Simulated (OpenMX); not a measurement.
# ZnCu2SnSe4 (I-4) in OpenMX: a series of runs

Runs on ZnCu2SnSe4. Level: PBE. Tasks: band structure, single point, equation of state.

Everything below comes from runs of OpenMX 3.8.5. Logs are shortened: lines on timing, memory, paths and dates and some standing lists are left out, and cuts for length are marked.

### 1 The crystal as given

Symmetry: I-4, No. 82, tetragonal system. The conventional cell has a = 5.771 Å, b = 5.771 Å, c = 11.480 Å, α = 90.00°, β = 90.00°, γ = 90.00°. Around Sn (site symmetry -4) lie 4 Se at 2.62 Å. Se (site symmetry 1) has 2 Cu at 2.44 Å and 1 Zn at 2.49 Å and 1 Sn at 2.62 Å as nearest neighbours. Zn (site symmetry -4) is surrounded by 4 Se at 2.49 Å. Around Cu (site symmetry -4) lie 4 Se at 2.44 Å. Around Cu (site symmetry -4) lie 4 Se at 2.44 Å.

The cell comes from a database or a generator and needn't be the stable form of this composition.

### 2 Band structure, PBE

File ZnCu2SnSe4.dat:

```
System.CurrrentDirectory             ./
System.Name                          ZnCu2SnSe4
DATA.PATH                            ./DFT_DATA13
level.of.stdout                      1
level.of.fileout                     1
Species.Number                       4
<Definition.of.Atomic.Species
  Sn  Sn7.0-s3p2d1           Sn_PBE13
  Se  Se7.0-s3p2d1           Se_PBE13
  Zn  Zn6.0H-s2p2d1          Zn_PBE13H
  Cu  Cu6.0H-s2p2d1          Cu_PBE13H
Definition.of.Atomic.Species>

Atoms.Number                         8
Atoms.SpeciesAndCoordinates.Unit     FRAC
<Atoms.SpeciesAndCoordinates
    1  Sn    0.5000000000    0.5000000000    0.0000000000   7.000  7.000
    2  Se    0.3634660000    0.8897130000    0.9932200000   3.000  3.000
    3  Se    0.8964930000    0.3702460000    0.0067800000   3.000  3.000
    4  Se    0.1102870000    0.1035070000    0.4737530000   3.000  3.000
    5  Se    0.6297540000    0.6365340000    0.5262470000   3.000  3.000
    6  Zn    0.7500000000    0.2500000000    0.5000000000  10.000 10.000
    7  Cu    0.0000000000    0.0000000000    0.0000000000   9.500  9.500
    8  Cu    0.2500000000    0.7500000000    0.5000000000   9.500  9.500
Atoms.SpeciesAndCoordinates>

Atoms.UnitVectors.Unit               Ang
<Atoms.UnitVectors
    -2.8856370000    2.8856370000    5.7398310000
     2.8856370000   -2.8856370000    5.7398310000
     2.8856370000    2.8856370000   -5.7398310000
Atoms.UnitVectors>

scf.XcType                           GGA-PBE
scf.SpinPolarization                 off
scf.ElectronicTemperature            580.226
scf.energycutoff                     500.0
scf.maxIter                          100
scf.EigenvalueSolver                 band
scf.Kgrid                            7 7 7
scf.Mixing.Type                      rmm-diisk
scf.Init.Mixing.Weight               0.05
scf.Min.Mixing.Weight                0.001
scf.Max.Mixing.Weight                0.3
scf.Mixing.History                   25
scf.Mixing.StartPulay                8
scf.criterion                        1.0e-8
scf.stress.tensor                    on
MD.Type                              nomd
Band.dispersion                      on
Band.Nkpath                          11
<Band.kpath
   18   0.000000  0.000000  0.000000    0.000000  0.000000  0.500000  G X
    5   0.000000  0.000000  0.500000   -0.126373  0.126373  0.500000  X Y
   10  -0.126373  0.126373  0.500000   -0.313187  0.313187  0.313187  Y S
   16  -0.313187  0.313187  0.313187    0.000000  0.000000  0.000000  S G
   13   0.000000  0.000000  0.000000    0.500000  0.500000 -0.500000  G Z
   10   0.500000  0.500000 -0.500000    0.313187  0.686813 -0.313187  Z S1
    7   0.313187  0.686813 -0.313187    0.000000  0.500000  0.000000  S1 N
   13   0.000000  0.500000  0.000000    0.250000  0.250000  0.250000  N P
    8   0.250000  0.250000  0.250000    0.500000  0.500000 -0.126373  P Y1
   14   0.500000  0.500000 -0.126373    0.500000  0.500000 -0.500000  Y1 Z
    7   0.000000  0.000000  0.500000    0.250000  0.250000  0.250000  X P
Band.kpath>
```

Potentials or basis: OpenMX 2013 PBE set, Sn7.0-s3p2d1, Se7.0-s3p2d1, Zn6.0H-s2p2d1, Cu6.0H-s2p2d1, grid cutoff 500 Ry.

Launch:

```
> openmx ZnCu2SnSe4.dat -nt 1 > ZnCu2SnSe4.std
```

ZnCu2SnSe4.out:

```text
Required cutoff energy (Ryd) for 3D-grids = 500.0000
      Used cutoff energy (Ryd) for 3D-grids = 509.3519, 509.3519, 483.9229
  Num. of grids of a-, b-, and c-axes = 70, 70, 54

  Num.Grid1.    70
  Num.Grid2.    70
  Num.Grid3.    54

  Cell_Volume =   1290.146415185089 (Bohr^3)
  GridVol     =      0.004875836792 (Bohr^3)
  Cell vectors (bohr) of the grid cell (gtv)
    gtv_a = -0.077900903321,  0.077900903321,  0.154952968725
    gtv_b =  0.077900903321, -0.077900903321,  0.154952968725
    gtv_c =  0.100982652454,  0.100982652454, -0.200864959458
    |gtv_a| =  0.190125022007
    |gtv_b| =  0.190125022007
    |gtv_c| =  0.246458361861

***********************************************************

***********************************************************
                  SCF history at MD= 1
***********************************************************

   SCF=   1  NormRD=  1.000000000000  Uele= -111.188130193101
   SCF=   2  NormRD=  1.679440874788  Uele= -110.978410353525
   SCF=   3  NormRD=  1.637939946797  Uele= -110.938724915225
   SCF=   4  NormRD=  0.875423683020  Uele= -110.165222868991
   SCF=   5  NormRD=  0.598430227452  Uele= -110.090031159715
   SCF=   6  NormRD=  0.410953796208  Uele= -110.261673766925
   SCF=   7  NormRD=  0.284740992368  Uele= -110.348128049505
   SCF=   8  NormRD=  0.198789168451  Uele= -110.386871681319
   SCF=   9  NormRD=  0.010927548088  Uele= -110.414593246540
   SCF=  10  NormRD=  0.007655154464  Uele= -110.404881596166
   SCF=  11  NormRD=  0.006415662079  Uele= -110.416647360884
   SCF=  12  NormRD=  0.000691789544  Uele= -110.408362636303
   SCF=  13  NormRD=  0.000322126918  Uele= -110.407683125169
   SCF=  14  NormRD=  0.000238150997  Uele= -110.407845126281
   SCF=  15  NormRD=  0.000016329092  Uele= -110.407839371915
   SCF=  16  NormRD=  0.000015164347  Uele= -110.407828721935
   SCF=  17  NormRD=  0.000000791527  Uele= -110.407835080587
   SCF=  18  NormRD=  0.000000662255  Uele= -110.407835214759
   SCF=  19  NormRD=  0.000000163913  Uele= -110.407835320569
   SCF=  20  NormRD=  0.000000022514  Uele= -110.407835449316
   SCF=  21  NormRD=  0.000000010054  Uele= -110.407835431404
   SCF=  22  NormRD=  0.000000000627  Uele= -110.407835429388

***********************************************************
        Total energy (Hartree) at MD = 1
***********************************************************

  Uele.       -110.407835429388

  Ukin.        410.247256421846
  UH0.       -3713.381765788763
  UH1.           0.043378193088
  Una.        -379.964190288900
  Unl.         -40.617113563818
  Uxc0.        -44.892475888570
  Uxc1.        -44.892475888570
  Ucore.      3084.150554582945
  Uhub.          0.000000000000
  Ucs.           0.000000000000
  Uzs.           0.000000000000
  Uzo.           0.000000000000
  Uef.           0.000000000000
  UvdW           0.000000000000
  Utot.       -729.306832220742

  Note:
[... 19 lines left out ...]
  (see also PRB 72, 045121(2005) for the energy contributions)

  Chemical potential (Hartree)      -0.169226653790

***********************************************************
           Eigenvalues (Hartree) of SCF KS-eq.
***********************************************************

   Chemical Potential (Hatree) =  -0.16922665379028
   Number of States            =  95.99999999999999
   Eigenvalues
              Up-spin           Down-spin

   kloop=0
   k1=  -0.42857 k2=  -0.42857 k3=  -0.42857

    1   -4.82959151812505  -4.82959151812505
    2   -4.29191580284314  -4.29191580284314
    3   -4.29030788848105  -4.29030788848105
    4   -3.14415397170195  -3.14415397170195
    5   -3.14412697079622  -3.14412697079622
    6   -3.14375124708289  -3.14375124708289
[... 47 lines left out ...]
   54   -0.01362410009811  -0.01362410009811
   55    0.00122160458106   0.00122160458106
   [... 54 higher levels ...]

   kloop=1
   k1=  -0.42857 k2=  -0.42857 k3=  -0.28571

    1   -4.82959155035126  -4.82959155035126
    2   -4.29191604299846  -4.29191604299846
    3   -4.29030825871592  -4.29030825871592
    4   -3.14415385080793  -3.14415385080793
    5   -3.14412693515415  -3.14412693515415
    6   -3.14375102388473  -3.14375102388473
[... 47 lines left out ...]
   54    0.00522201644018   0.00522201644018
   55    0.01380275993370   0.01380275993370
   [... 54 higher levels ...]

   [... 169 further k-points ...]

   kloop=171
   k1=   0.00000 k2=  -0.00000 k3=   0.00000

    1   -4.82959135764077  -4.82959135764077
    2   -4.29191836261979  -4.29191836261979
    3   -4.29030172597641  -4.29030172597641
    4   -3.14415429525505  -3.14415429525505
    5   -3.14412708277304  -3.14412708277304
    6   -3.14375184654260  -3.14375184654260
[... 47 lines left out ...]
   54   -0.00233511653559  -0.00233511653559
   55    0.02001585917985   0.02001585917985
   [... 54 higher levels ...]

***********************************************************
                   Mulliken populations
***********************************************************

  Total spin moment (muB)   0.000000000

                    Up spin      Down spin     Sum           Diff
      1   Sn      6.377343575  6.377343575  12.754687149   0.000000000
      2   Se      3.194222845  3.194222845   6.388445690   0.000000000
      3   Se      3.194311221  3.194311221   6.388622442   0.000000000
      4   Se      3.194376401  3.194376401   6.388752802   0.000000000
      5   Se      3.194148146  3.194148146   6.388296293   0.000000000
      6   Zn      9.846071490  9.846071490  19.692142980   0.000000000
      7   Cu      9.499123766  9.499123766  18.998247532   0.000000000
      8   Cu      9.500402556  9.500402556  19.000805112   0.000000000

 Sum of MulP: up   =    48.00000 down          =    48.00000
              total=    96.00000 ideal(neutral)=    96.00000

  Decomposed Mulliken populations

    1   Sn          Up spin      Down spin     Sum           Diff
            multiple
  s           0    0.662560470  0.662560470   1.325120940   0.000000000
   sum over m      0.662560470  0.662560470   1.325120940   0.000000000
  s           1    0.005435184  0.005435184   0.010870368   0.000000000
   sum over m      0.005435184  0.005435184   0.010870368   0.000000000
  s           2   -0.005319854 -0.005319854  -0.010639709   0.000000000
   sum over m     -0.005319854 -0.005319854  -0.010639709   0.000000000
   sum over m+mul  0.662675800  0.662675800   1.325351600   0.000000000
  px          0    0.246276910  0.246276910   0.492553820   0.000000000
  py          0    0.246289792  0.246289792   0.492579585   0.000000000
  pz          0    0.254211834  0.254211834   0.508423668   0.000000000
   sum over m      0.746778536  0.746778536   1.493557072   0.000000000
  px          1   -0.010319652 -0.010319652  -0.020639303   0.000000000
  py          1   -0.010321677 -0.010321677  -0.020643354   0.000000000
  pz          1   -0.007878336 -0.007878336  -0.015756671   0.000000000
   sum over m     -0.028519665 -0.028519665  -0.057039329   0.000000000
   sum over m+mul  0.718258871  0.718258871   1.436517743   0.000000000
  d3z^2-r^2   0    0.999470470  0.999470470   1.998940940   0.000000000
  dx^2-y^2    0    0.999463866  0.999463866   1.998927732   0.000000000
  dxy         0    0.999129163  0.999129163   1.998258327   0.000000000
  dxz         0    0.999172688  0.999172688   1.998345376   0.000000000
  dyz         0    0.999172716  0.999172716   1.998345431   0.000000000
   sum over m      4.996408903  4.996408903   9.992817806   0.000000000
   sum over m+mul  4.996408903  4.996408903   9.992817806   0.000000000

    2   Se          Up spin      Down spin     Sum           Diff
            multiple
  s           0    0.948628571  0.948628571   1.897257142   0.000000000
   sum over m      0.948628571  0.948628571   1.897257142   0.000000000
  s           1    0.010676712  0.010676712   0.021353424   0.000000000
   sum over m      0.010676712  0.010676712   0.021353424   0.000000000
  s           2    0.000666203  0.000666203   0.001332406   0.000000000
   sum over m      0.000666203  0.000666203   0.001332406   0.000000000
   sum over m+mul  0.959971486  0.959971486   1.919942971   0.000000000
  px          0    0.723546944  0.723546944   1.447093888   0.000000000
  py          0    0.711648629  0.711648629   1.423297258   0.000000000
  pz          0    0.722469116  0.722469116   1.444938233   0.000000000
   sum over m      2.157664690  2.157664690   4.315329379   0.000000000
  px          1    0.000799246  0.000799246   0.001598491   0.000000000
  py          1    0.000883503  0.000883503   0.001767006   0.000000000
[... 137 lines left out ...]
    8   Cu          Up spin      Down spin     Sum           Diff
            multiple
  s           0    0.999271877  0.999271877   1.998543754   0.000000000
   sum over m      0.999271877  0.999271877   1.998543754   0.000000000
  s           1    0.279021891  0.279021891   0.558043783   0.000000000
   sum over m      0.279021891  0.279021891   0.558043783   0.000000000
   sum over m+mul  1.278293768  1.278293768   2.556587537   0.000000000
  px          0    0.999416559  0.999416559   1.998833117   0.000000000
  py          0    0.999416483  0.999416483   1.998832966   0.000000000
  pz          0    0.999420350  0.999420350   1.998840699   0.000000000
   sum over m      2.998253391  2.998253391   5.996506782   0.000000000
  px          1    0.109604709  0.109604709   0.219209419   0.000000000
  py          1    0.109612440  0.109612440   0.219224881   0.000000000
  pz          1    0.108179010  0.108179010   0.216358020   0.000000000
   sum over m      0.327396160  0.327396160   0.654792320   0.000000000
   sum over m+mul  3.325649551  3.325649551   6.651299102   0.000000000
  d3z^2-r^2   0    0.984950991  0.984950991   1.969901981   0.000000000
  dx^2-y^2    0    0.978597977  0.978597977   1.957195955   0.000000000
  dxy         0    0.976910872  0.976910872   1.953821744   0.000000000
  dxz         0    0.977999823  0.977999823   1.955999646   0.000000000
  dyz         0    0.977999574  0.977999574   1.955999147   0.000000000
   sum over m      4.896459237  4.896459237   9.792918473   0.000000000
   sum over m+mul  4.896459237  4.896459237   9.792918473   0.000000000

***********************************************************
       xyz-coordinates (Ang) and forces (Hartree/Bohr)
***********************************************************

<coordinates.forces
  8
    1    Sn     0.00000   0.00000   5.73983  -0.000233507135 -0.000186127897  0.000051112921
    2    Se     4.38463   1.34751   1.49212   0.000146963598 -0.002530210964  0.001083310704
    3    Se    -1.49899   1.53812   7.23195   0.000122705070  0.002832578290  0.001129572203
    4    Se     1.34751   1.38664  -1.49212  -0.002514223489  0.000132942186 -0.001197116313
    5    Se     1.53812   1.49899   4.24771   0.002865615052  0.000146269087 -0.001178592876
    6    Zn     0.00000   2.88564   2.86992  -0.000175857928 -0.000227428512  0.000120401280
    7    Cu     0.00000   0.00000   0.00000  -0.000010761359 -0.000029814711  0.000052518609
    8    Cu     2.88564  -0.00000   2.86992  -0.000160818319 -0.000097317449  0.000151741354
coordinates.forces>

***********************************************************
       Fractional coordinates of the final structure
***********************************************************

     1     Sn     0.50000000000000   0.50000000000000  -0.00000000000000
     2     Se     0.36346600000000   0.88971300000000   0.99322000000000
     3     Se     0.89649300000000   0.37024600000000   0.00678000000000
     4     Se     0.11028700000000   0.10350700000000   0.47375300000000
     5     Se     0.62975400000000   0.63653400000000   0.52624700000000
     6     Zn     0.75000000000000   0.25000000000000   0.50000000000000
     7     Cu     0.00000000000000   0.00000000000000   0.00000000000000
     8     Cu     0.25000000000000   0.75000000000000   0.50000000000000
```

Run time: 3.5 min. Hardware: 1 thread of Arm Neoverse V2, shared host; peak memory 1.3 GiB.

Results:

| Item | Value |
| --- | --- |
| Free energy | -19845.4512 eV |
| Pressure | 3.2 GPa |
| Largest force | 0.160 eV/Å |
| Band gap along the path | none (metal or under the smearing width) |
| Mulliken charges | Sn +1.25; Se -0.39; Zn +0.31; Cu +0.00, -0.00 e |

Forces on the atoms (eV/Å):
```
Sn  -0.012 -0.010  0.003
Se   0.008 -0.130  0.056
Se   0.006  0.146  0.058
Se  -0.129  0.007 -0.062
Se   0.147  0.008 -0.061
Zn  -0.009 -0.012  0.006
Cu  -0.001 -0.002  0.003
Cu  -0.008 -0.005  0.008
```

Levels at the corners of the path, in eV from the Fermi level:
```csv
point,band 46,band 47,band 48,band 49,band 50,band 51
Γ,-0.12,-0.12,-0.10,-0.08,2.15,2.54
X,-0.86,-0.65,-0.49,0.23,2.07,2.83
Y,-0.92,-0.82,-0.69,0.51,2.29,3.23
S,-1.29,-0.83,-0.70,1.18,2.59,2.96
Γ,-0.12,-0.12,-0.10,-0.08,2.15,2.54
Z,-1.25,-1.01,-1.01,0.89,2.24,2.24
S1,-1.29,-0.83,-0.70,1.18,2.59,2.96
N,-1.31,-1.22,-0.65,1.34,3.05,3.15
P,-0.88,-0.77,-0.76,0.55,2.58,2.72
Y1,-0.93,-0.82,-0.69,0.51,2.29,3.23
Z|X,-1.25,-1.01,-1.01,0.89,2.24,2.24
P,-0.88,-0.77,-0.76,0.55,2.58,2.72
```

Caveat: the basis has few d functions beyond the semicore shells, which can make volumes several per cent too large; the transition metal has a single d function, too few for pressures, volumes and moments; Mulliken charges move with the basis; spin-orbit coupling is left out, which moves the levels of the heavy elements; the basis of atomic orbitals isn't converged, which shifts pressures, moduli and gaps; the run has no spin polarisation.

### 3 Single point, PBE, 23.90 Å³/atom

Edit ZnCu2SnSe4.dat of step 2 so:

```diff
@@ -4,3 +4,3 @@
 level.of.stdout                      1
-level.of.fileout                     1
+level.of.fileout                     0
 Species.Number                       4
@@ -47,18 +47,2 @@
 scf.criterion                        1.0e-8
-scf.stress.tensor                    on
 MD.Type                              nomd
-Band.dispersion                      on
-Band.Nkpath                          11
-<Band.kpath
-   18   0.000000  0.000000  0.000000    0.000000  0.000000  0.500000  G X
-    5   0.000000  0.000000  0.500000   -0.126373  0.126373  0.500000  X Y
-   10  -0.126373  0.126373  0.500000   -0.313187  0.313187  0.313187  Y S
-   16  -0.313187  0.313187  0.313187    0.000000  0.000000  0.000000  S G
-   13   0.000000  0.000000  0.000000    0.500000  0.500000 -0.500000  G Z
-   10   0.500000  0.500000 -0.500000    0.313187  0.686813 -0.313187  Z S1
-    7   0.313187  0.686813 -0.313187    0.000000  0.500000  0.000000  S1 N
-   13   0.000000  0.500000  0.000000    0.250000  0.250000  0.250000  N P
-    8   0.250000  0.250000  0.250000    0.500000  0.500000 -0.126373  P Y1
-   14   0.500000  0.500000 -0.126373    0.500000  0.500000 -0.500000  Y1 Z
-    7   0.000000  0.000000  0.500000    0.250000  0.250000  0.250000  X P
-Band.kpath>
```

Potentials or basis: OpenMX 2013 PBE set, Sn7.0-s3p2d1, Se7.0-s3p2d1, Zn6.0H-s2p2d1, Cu6.0H-s2p2d1, fixed grid of 70 × 70 × 54 points.

Launch:

```
> openmx ZnCu2SnSe4.dat -nt 1 > ZnCu2SnSe4.std
```

Wall time 3.4 min (1 thread of Arm Neoverse V2, shared host); peak memory 1.3 GiB.

Results (log left out):

```
Free energy            : -19845.4512 eV
Largest force          : 0.160 eV/Å
Band gap on the k mesh : none (metal or under the smearing width)
Mulliken charges       : Sn +1.25; Se -0.39; Zn +0.31; Cu +0.00, -0.00 e
```

Caveat: the basis has few d functions beyond the semicore shells, which can make volumes several per cent too large; the transition metal has a single d function, too few for pressures, volumes and moments; Mulliken charges move with the basis; the basis of atomic orbitals isn't converged, which shifts pressures, moduli and gaps; the run has no spin polarisation.

### 4 Single point, PBE, 23.42 Å³/atom (volume scaled by 0.98)

Edit ZnCu2SnSe4.dat of step 3 so:

```diff
@@ -28,5 +28,5 @@
 <Atoms.UnitVectors
-    -2.8856370000    2.8856370000    5.7398310000
-     2.8856370000   -2.8856370000    5.7398310000
-     2.8856370000    2.8856370000   -5.7398310000
+    -2.8662697252    2.8662697252    5.7013074836
+     2.8662697252   -2.8662697252    5.7013074836
+     2.8662697252    2.8662697252   -5.7013074836
 Atoms.UnitVectors>
@@ -36,3 +36,2 @@
 scf.ElectronicTemperature            580.226
-scf.energycutoff                     500.0
 scf.maxIter                          100
@@ -48 +47,3 @@
 MD.Type                              nomd
+scf.Ngrid                            70 70 54
+scf.energycutoff                     500.0
```

Launch:

```
> openmx ZnCu2SnSe4.dat -nt 1 > ZnCu2SnSe4.std
```

It took 3.4 min on 1 thread of Arm Neoverse V2, shared host; peak memory 1.3 GiB.

It converged, with:

| Item | Value |
| --- | --- |
| Free energy | -19845.3599 eV |
| Largest force | 0.203 eV/Å |
| Band gap on the k mesh | none (metal or under the smearing width) |
| Mulliken charges | Sn +1.27; Se -0.39; Zn +0.30; Cu -0.00 e |

Caveat: the basis has few d functions beyond the semicore shells, which can make volumes several per cent too large; the transition metal has a single d function, too few for pressures, volumes and moments; Mulliken charges move with the basis; the basis of atomic orbitals isn't converged, which shifts pressures, moduli and gaps; the run has no spin polarisation.

(Continued in part 2 of 2.)
